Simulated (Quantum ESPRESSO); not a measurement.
**CuCl under changes of volume**

One of the cells (21.250 Å³/atom); the others are scaled copies at fixed shape and fractional positions:

```
Cu Cl
1.0
     3.91000    0.00000    0.00000
    -1.95500    3.38616    0.00000
     0.00000    0.00000    6.42000
Cu Cl
2 2
Direct
  0.66667 0.33333 0.50000
  0.33333 0.66667 0.00000
  0.66667 0.33333 0.88500
  0.33333 0.66667 0.38500
```

```yaml
Program: Quantum ESPRESSO 7.5
Functional: PBEsol
Potentials_or_basis: GBRV 1.5 PBEsol
Cutoff: 762 eV
Density_cutoff: 6095 eV
k_mesh: 8 × 8 × 4
Occupations: fermi-dirac, width 0.05 eV
Spin: no spin polarisation
```

| volume (Å³/atom) | energy over the lowest point (meV/atom) | pressure (GPa) | gap on the mesh (eV) |
| --- | --- | --- | --- |
| 19.975 | 0.00 | -3.7 | 0.42 |
| 20.400 | 10.65 | -4.6 | 0.39 |
| 20.825 | 23.40 | -5.3 | 0.36 |
| 21.250 | 37.94 | -6.0 | 0.33 |
| 21.675 | 54.04 | -6.5 | 0.30 |
| 22.100 | 71.48 | -7.0 | 0.28 |
| 22.525 | ? | ? | ? |

Question: What does the run at 22.525 Å³/atom give?

Answer: Energy over the lowest point 90.08 meV/atom; pressure -7.3 GPa; gap on the mesh 0.25 eV.

Worked out: A Birch-Murnaghan fit of order 3 (a polynomial in V^(-2/3)) to the other rows has no minimum within the range. It gives 90.06 meV/atom at 22.525 Å³/atom, against the run's 90.08, and -dE/dV = -7.2 GPa, against -7.3. A straight line through the other rows of the gap, of slope -1.41 eV per unit of ln V (its deformation potential), extrapolates to 0.25 eV, against the run's 0.25.

Energies are extrapolated to zero smearing.

Timing: 7 timed runs behind this (PBEsol single point; inputs of 4 atoms) took 69 to 96 s of wall time each (median 72 s), on 2 MPI ranks of Arm Neoverse V2. Launch command: `OMP_NUM_THREADS=1 mpirun -n 2 pw.x -nk 2 -in pw.in > pw.out`. The hosts were shared with other jobs.
